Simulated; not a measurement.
# ThN: equation of state

Aim: scale the cell of ThN up and down at fixed shape and fractional positions, and get the equilibrium volume and bulk modulus with LAPW, PAW and all-electron datasets made for the crystal.

Method: DFT PBE, scalar-relativistic.

## 1. The structure to begin with

The structure is cubic, space group Fm-3m (No. 225). Conventional cell: a = 5.150 Å, b = 5.150 Å, c = 5.150 Å, α = 90.00°, β = 90.00°, γ = 90.00°. Around Th (site symmetry m-3m) lie 6 N at 2.58 Å. Around N (site symmetry m-3m) lie 6 Th at 2.58 Å.

As a file:

```
CELL_PARAMETERS angstrom
0.00000 2.57500 2.57500
2.57500 0.00000 2.57500
2.57500 2.57500 0.00000
ATOMIC_POSITIONS crystal
Th 0.50000 0.50000 0.50000
N 0.00000 0.00000 0.00000
```

The structure is an experimental refinement, used without relaxation.

Atoms are numbered in the order of the input: Th1, N2.

## 2. Volume × 0.9405, LAPW

Contents of input.yaml:

```yaml
crystal:
  lattice:
    - [0.0, 2.5228813908, 2.5228813908]
    - [2.5228813908, 0.0, 2.5228813908]
    - [2.5228813908, 2.5228813908, 0.0]
  atoms:
    - { symbol: Th, position: [0.5, 0.5, 0.5] }
    - { symbol: "N", position: [0.0, 0.0, 0.0] }
kpoints:
  mp_grid: { grid: [10, 10, 10] }
scf:
  occupations: { method: fermi_dirac, width: 0.03 }
hamiltonian:
  xc: pbe
  pseudopotentials: { kind: all_electron, lapw: { basis_error: 0.0005 } }
output:
  forces: true
  stress: true
  eigenvalues: true
```

Output (excerpt; [...] marks lines left out):

```text
LAPW: plane waves up to 8.356 Å⁻¹, error target 5.0e-4 eV per atom; small_component_spin mean_spin; N in spheres of 1.131 Å, 7 of its electrons in bands, Dirac shells []; Th in spheres of 1.392 Å, 44 of its electrons in bands, Dirac shells []
[...]
Pseudopotentials: kind: all_electron
Pseudopotential: Th, LAPW, valence charge 44, Koelling and Harmon's equation, gaussian nucleus
Pseudopotential: N, LAPW, valence charge 7, Koelling and Harmon's equation, gaussian nucleus
Functional definition: PBE
[...]
Crystal: 2 atoms, lattice volume = 32.116 Å³
Basis set: ecut = 265.9957160123195 eV, 331 PW (Γ), exchange–correlation at level 2
Bands: 31, of which v1, the nominal top of the filled ones, is band 26 counted from 1 (25 counted from 0)
Symmetry: 48 space group operations
Space group: Fm-3m (ITA 225), of the structure as read, at distance tolerance 3.2e-5 Å
k-points: 47 of 1000
[...]
SCF iter   1: F=—  HF=-720797.726139 eV  |F-HF|=—  |Δ(HF+E_count)|=         —  Δρ=8.93e-2  dr2=3.82e0  ethr=7.50e-3  ⟨swp⟩=2.0  Hψ=8877  notcnv=0
[...]
the basis was enlarged: its passes take 457.8 KiB over the memory plan, 1 of 1 planned eigensolver slots
[...]
SCF iter   8: F=-720795.906566 eV  HF=-720795.906567 eV  |F-HF|=7.33e-8  |Δ(HF+E_count)|=   2.20e-7  Δρ=9.42e-6  dr2=3.96e-8  ethr=2.65e-9  ⟨swp⟩=2.0  Hψ=4497  notcnv=0
[...]
SCF converged after 8 iterations
Free energy (F): -720795.906566 eV
[...]
E sigma→0 (E₀):  -720795.905302 eV
Entropy (-TS):   -0.002529 eV (-1.265 meV/atom)
Fermi energy:    23.403960 eV
[...]
--- Forces (eV/Å), atoms counted from 1 ---
  atom   1  Th    -0.00000000     0.00000000    -0.00000000
  atom   2  N      0.00000000     0.00000000     0.00000000
[...]
--- Stress (GPa, compression-positive) ---
       15.578261       0.000000       0.000000
        0.000000      15.578261      -0.000000
        0.000000      -0.000000      15.578261
  P = ⅓ Tr σ = 15.5783 GPa (155.783 kbar)
--- Band table (eV; the first three rows and the last of 47) ---
[...]
```

Wall time 18 s (1 thread, shared host).

Result: pressure 15.58 GPa; no gap.

## 3. Volume × 0.9405, PAW

input.yaml: that of step 2 with these lines changed.

```diff
@@ -14,3 +14,3 @@
   xc: pbe
-  pseudopotentials: { kind: all_electron, lapw: { basis_error: 0.0005 } }
+  pseudopotentials: { kind: paw }
 output:
@@ -19 +19,2 @@
   eigenvalues: true
+  efg: { contact_densities: true }
```

Output (excerpt; [...] marks lines left out):

```text
Th: output.efg is read without spin–orbit coupling, which moves field gradients at and beside such atoms by some per cent and up to a factor of two; PAW files take it under magnetization.noncollinear and magnetization.spin_orbit
[...]
Pseudopotentials: kind: paw
Pseudopotential: Th, paw, valence charge 12, recommended cutoff 420 eV (normal)
Pseudopotential: N, paw, valence charge 5, recommended cutoff 420 eV (normal)
Functional definition: PBE
[...]
Crystal: 2 atoms, lattice volume = 32.116 Å³
Basis set: ecut = 420 eV, 609 PW (Γ), exchange–correlation on 48×48×48 points (8 copies of the dense FFT grid, shifted against one another)
Bands: 13, of which v1, the nominal top of the filled ones, is band 9 counted from 1 (8 counted from 0)
Symmetry: 48 space group operations
Space group: Fm-3m (ITA 225), of the structure as read, at distance tolerance 3.2e-5 Å
k-points: 47 of 1000
[...]
--- Forces (eV/Å), atoms counted from 1 ---
  atom   1  Th     0.00000000     0.00000000     0.00000000
  atom   2  N     -0.00000000     0.00000000    -0.00000000
[...]
--- Stress (GPa, compression-positive) ---
       15.511882       0.000000       0.000000
        0.000000      15.511882       0.000000
       -0.000000       0.000000      15.511882
  P = ⅓ Tr σ = 15.5119 GPa (155.119 kbar)
--- PAW observables at the nuclei: V_zz in 10²¹ V/m², potentials from the cell's mean, atoms counted from 1 ---
  atom   1  Th V_zz =    +0.000000   η = 0.0000   by run symmetry: forbidden
            electrostatic potential = -20426.075675 V   contact ρ = 31074682.586206 e/Å³
  atom   2  N  V_zz =    +0.000000   η = 0.0000   by run symmetry: forbidden
            electrostatic potential = -529.194730 V   contact ρ = 1416.244093 e/Å³
--- Band table (eV; the first three rows and the last of 47) ---
  k-point 0: bands = ["-20.8832", "2.1110", "2.1110", "2.1110", "3.6909", "15.1623", "15.1623", "15.1623", "18.9438", "19.1467", "19.1467", "19.1467", "19.9360"]
[...]
```

It took 7 s on 1 thread, shared host.

Result: pressure 15.51 GPa; no gap.

## 4. Volume × 0.9405, crystal datasets

input.yaml: that of step 3 with these lines changed.

```diff
@@ -14,3 +14,3 @@
   xc: pbe
-  pseudopotentials: { kind: paw }
+  pseudopotentials: { kind: all_electron, datasets: crystal }
 output:
```

Output (excerpt; [...] marks lines left out):

```text
[...]
Th: output.efg is read without spin–orbit coupling, which moves field gradients at and beside such atoms by some per cent and up to a factor of two; PAW files take it under magnetization.noncollinear and magnetization.spin_orbit
[...]
Pseudopotentials: kind: all_electron
Pseudopotential: Th, paw, valence charge 22, recommended cutoff 300 eV (normal), Koelling and Harmon's equation, gaussian nucleus
Pseudopotential: N, paw, valence charge 5, recommended cutoff 300 eV (normal), Koelling and Harmon's equation, gaussian nucleus
Functional definition: PBE
[...]
Crystal: 2 atoms, lattice volume = 32.116 Å³
Basis set: ecut = 300 eV, 339 PW (Γ), exchange–correlation on 48×48×48 points (8 copies of the dense FFT grid, shifted against one another)
Bands: 13, of which v1, the nominal top of the filled ones, is band 9 counted from 1 (8 counted from 0)
Symmetry: 48 space group operations
[...]
  atom   1  Th     0.00000000    -0.00000000     0.00000000
  atom   2  N     -0.00000000     0.00000000     0.00000000
[...]
--- Stress (GPa, compression-positive) ---
       15.579788       0.000000       0.000000
        0.000000      15.579788      -0.000000
        0.000000       0.000000      15.579788
  P = ⅓ Tr σ = 15.5798 GPa (155.798 kbar)
  It holds what live shells' own plane waves past their cutoff add
--- PAW observables at the nuclei: V_zz in 10²¹ V/m², potentials from the cell's mean, atoms counted from 1 ---
  atom   1  Th V_zz =    -0.000000   η = 0.0000   by run symmetry: forbidden
            electrostatic potential = -20426.092894 V   contact ρ = 31047142.920991 e/Å³
  atom   2  N  V_zz =    -0.000000   η = 0.0000   by run symmetry: forbidden
            electrostatic potential = -529.241204 V   contact ρ = 1416.506371 e/Å³
--- Band table (eV; the first three rows and the last of 47) ---
  k-point 0: bands = ["-15.4553", "7.5381", "7.5381", "7.5381", "9.1159", "20.5870", "20.5870", "20.5870", "24.3704", "24.5683", "24.5683"]
[...]
```

It took 12 s on 1 thread, shared host.

Result: pressure 15.58 GPa; no gap.

## 5. Volume × 0.97, LAPW

Contents of input.yaml:

```yaml
crystal:
  lattice:
    - [0.0, 2.5489881206, 2.5489881206]
    - [2.5489881206, 0.0, 2.5489881206]
    - [2.5489881206, 2.5489881206, 0.0]
  atoms:
    - { symbol: Th, position: [0.5, 0.5, 0.5] }
    - { symbol: "N", position: [0.0, 0.0, 0.0] }
kpoints:
  mp_grid: { grid: [10, 10, 10] }
scf:
  occupations: { method: fermi_dirac, width: 0.03 }
hamiltonian:
  xc: pbe
  pseudopotentials: { kind: all_electron, lapw: { basis_error: 0.0005 } }
output:
  forces: true
  stress: true
  eigenvalues: true
```

Output (excerpt; [...] marks lines left out):

```text
LAPW: plane waves up to 8.252 Å⁻¹, error target 5.0e-4 eV per atom; small_component_spin mean_spin; N in spheres of 1.145 Å, 7 of its electrons in bands, Dirac shells []; Th in spheres of 1.404 Å, 44 of its electrons in bands, Dirac shells []
[...]
Pseudopotentials: kind: all_electron
Pseudopotential: Th, LAPW, valence charge 44, Koelling and Harmon's equation, gaussian nucleus
Pseudopotential: N, LAPW, valence charge 7, Koelling and Harmon's equation, gaussian nucleus
Functional definition: PBE
[...]
Crystal: 2 atoms, lattice volume = 33.123 Å³
Basis set: ecut = 259.4226691489573 eV, 331 PW (Γ), exchange–correlation at level 2
Bands: 31, of which v1, the nominal top of the filled ones, is band 26 counted from 1 (25 counted from 0)
Symmetry: 48 space group operations
Space group: Fm-3m (ITA 225), of the structure as read, at distance tolerance 3.2e-5 Å
k-points: 47 of 1000
[...]
SCF iter   1: F=—  HF=-720797.771016 eV  |F-HF|=—  |Δ(HF+E_count)|=         —  Δρ=8.66e-2  dr2=3.80e0  ethr=7.45e-3  ⟨swp⟩=2.0  Hψ=8849  notcnv=0
[...]
the basis was enlarged: its passes take 417.1 KiB over the memory plan, 1 of 1 planned eigensolver slots
[...]
SCF iter  10: F=-720795.982010 eV  HF=-720795.982010 eV  |F-HF|=1.48e-8  |Δ(HF+E_count)|=   3.21e-8  Δρ=9.74e-6  dr2=4.35e-8  ethr=6.82e-10  ⟨swp⟩=2.0  Hψ=4499  notcnv=0
[...]
SCF converged after 10 iterations
Free energy (F): -720795.982010 eV
[...]
E sigma→0 (E₀):  -720795.980628 eV
Entropy (-TS):   -0.002764 eV (-1.382 meV/atom)
Fermi energy:    22.697587 eV
[...]
--- Forces (eV/Å), atoms counted from 1 ---
  atom   1  Th     0.00000000     0.00000000     0.00000000
  atom   2  N      0.00000000     0.00000000    -0.00000000
[...]
--- Stress (GPa, compression-positive) ---
        8.601386      -0.000000       0.000000
       -0.000000       8.601386      -0.000000
        0.000000      -0.000000       8.601386
  P = ⅓ Tr σ = 8.6014 GPa (86.014 kbar)
--- Band table (eV; the first three rows and the last of 47) ---
[...]
```

Wall time 18 s (1 thread, shared host).

In short: pressure 8.60 GPa; no gap.

## 6. Volume × 0.97, PAW

input.yaml: that of step 5 with these lines changed.

```diff
@@ -14,3 +14,3 @@
   xc: pbe
-  pseudopotentials: { kind: all_electron, lapw: { basis_error: 0.0005 } }
+  pseudopotentials: { kind: paw }
 output:
@@ -19 +19,2 @@
   eigenvalues: true
+  efg: { contact_densities: true }
```

Output (excerpt; [...] marks lines left out):

```text
Th: output.efg is read without spin–orbit coupling, which moves field gradients at and beside such atoms by some per cent and up to a factor of two; PAW files take it under magnetization.noncollinear and magnetization.spin_orbit
[...]
Pseudopotentials: kind: paw
Pseudopotential: Th, paw, valence charge 12, recommended cutoff 420 eV (normal)
Pseudopotential: N, paw, valence charge 5, recommended cutoff 420 eV (normal)
Functional definition: PBE
[...]
Crystal: 2 atoms, lattice volume = 33.123 Å³
Basis set: ecut = 420 eV, 645 PW (Γ), exchange–correlation on 50×50×50 points (8 copies of the dense FFT grid, shifted against one another)
Bands: 13, of which v1, the nominal top of the filled ones, is band 9 counted from 1 (8 counted from 0)
Symmetry: 48 space group operations
Space group: Fm-3m (ITA 225), of the structure as read, at distance tolerance 3.2e-5 Å
k-points: 47 of 1000
[...]
--- Forces (eV/Å), atoms counted from 1 ---
  atom   1  Th     0.00000000    -0.00000000     0.00000000
  atom   2  N     -0.00000000     0.00000000     0.00000000
[...]
--- Stress (GPa, compression-positive) ---
        8.519839       0.000000       0.000000
        0.000000       8.519839      -0.000000
       -0.000000      -0.000000       8.519839
  P = ⅓ Tr σ = 8.5198 GPa (85.198 kbar)
--- PAW observables at the nuclei: V_zz in 10²¹ V/m², potentials from the cell's mean, atoms counted from 1 ---
  atom   1  Th V_zz =    +0.000000   η = 0.0000   by run symmetry: forbidden
            electrostatic potential = -20425.113854 V   contact ρ = 31074672.836480 e/Å³
  atom   2  N  V_zz =    +0.000000   η = 0.0000   by run symmetry: forbidden
            electrostatic potential = -528.342753 V   contact ρ = 1416.295578 e/Å³
--- Band table (eV; the first three rows and the last of 47) ---
  k-point 0: bands = ["-21.5415", "1.3898", "1.3898", "1.3898", "3.1820", "14.6510", "14.6510", "14.6510", "18.3836", "18.5590", "18.5590", "18.5590", "19.1236"]
[...]
```

It took 4.7 s on 1 thread, shared host.

Result: pressure 8.52 GPa; no gap.

[end of part 1 of 2]
